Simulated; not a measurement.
## Cs2InAgCl6: reading a single point

```
Cs In Ag Cl
1.0
     0.00000    5.29058    5.29058
     5.29058    0.00000    5.29058
     5.29058    5.29058    0.00000
Cs In Ag Cl
2 1 1 6
Cartesian
  2.6453 2.6453 2.6453
  7.9359 7.9359 7.9359
  0.0000 0.0000 0.0000
  5.2906 5.2906 5.2906
  2.5373 5.2906 5.2906
  5.2906 2.5373 5.2906
  8.0439 5.2906 5.2906
  5.2906 8.0439 5.2906
  5.2906 5.2906 2.5373
  5.2906 5.2906 8.0439
```

The numbers come from plane-wave PAW DFT: PBE, no spin polarisation, 420 eV, 4×4×4 Γ-centred k points, tetrahedron occupations. Nothing was relaxed.

(1) What does the stress say?

(2) Describe some of the short contacts.

(3) Give the Bader charges.

(4) Metal or insulator? Give the gap.

Origin: a database entry at a rescaled volume. Caveats: empty levels are not fully converged; forces and stress under tetrahedra may miss the slope of the energy.

## Answers

(1) The pressure is 0.9 GPa (compression positive), so with the atoms held at these fractions the cell would first expand.

(2) In–Cl at 2.54 Å: least valence density 0.38 e/Å³ and ELF 0.23 there. Ag–Cl at 2.75 Å: least valence density 0.23 e/Å³ and ELF 0.13 there. Cs–Cl at 3.74 Å: least valence density 0.05 e/Å³ and ELF 0.03 there, a closed-shell (ionic or weak) contact. Both are smooth PAW fields, read partly inside the augmentation spheres.

(3) Bader charges in e: Cs +0.88, In +1.60, Ag +0.63, Cl -0.66. In the mean In gives up most and Cl takes most.

(4) The gap is 1.14 eV, direct at the points sampled.

The run behind this (10 atoms in its input) took 98 s of wall time on one thread (processor not recorded). The program was a development build.
